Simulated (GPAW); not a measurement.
**Cr3SnN in GPAW: the effect of Hubbard term**

The system is Cr3SnN.

```
CELL_PARAMETERS angstrom
3.93689 0.00000 0.00000
0.00000 3.93689 0.00000
0.00000 0.00000 3.93689
ATOMIC_POSITIONS crystal
Sn 0.00000 0.00000 0.00000
Cr 0.50000 0.50000 0.00000
Cr 0.00000 0.50000 0.50000
Cr 0.50000 0.00000 0.50000
N 0.50000 0.50000 0.50000
```

The cell comes from a database or a generator and needn't be the stable form of this composition.

Alike in all runs:

```yaml
Program: GPAW 26.7.0
Task: single point
Functional: PBE
Potentials_or_basis: GPAW PAW data sets (gpaw-data 1.2.1)
Cutoff: 800 eV
Basis: pw
k_mesh: 5 × 5 × 5
Occupations: fermi-dirac, width 0.05 eV
Spin: collinear spin, ferromagnetic start
Starting_moments: "[0.0, 3.0, 3.0, 3.0, 0.0] μB"
Maxiter: 150
```

```tsv
Hubbard term	pressure (GPa)	moment (μB)
Cr d U = 3 eV	?	?
Cr d U = 4 eV	50.1	10.93
Cr d U = 5 eV	56.7	11.01
Cr d U = 6 eV	60.9	11.03
Cr d U = 8 eV	68.7	11.05
```

**Question.** What does the run with Hubbard term Cr d U = 3 eV give?

**Answer.** Pressure 47.2 GPa; moment 10.89 μB.

Worked out: A parabola through the other rows of the pressure, of slope 7.29 GPa per eV there, extrapolates to 43.4 GPa, against the run's 47.2. A parabola through the other rows of the moment, of slope 0.0995 μB per eV there, extrapolates to 10.85 μB, against the run's 10.89.

Caveats: the pressure on the cell as given is tens of GPa; only a ferromagnetic start was run, and an antiferromagnetic order may lie lower in energy.

Timing: 5 timed runs behind this (PBE+U single point; inputs of 5 atoms) took 53 to 79 s of wall time each (median 67 s), on one thread of Arm Neoverse V2. The hosts were shared with other jobs, which can slow a run.
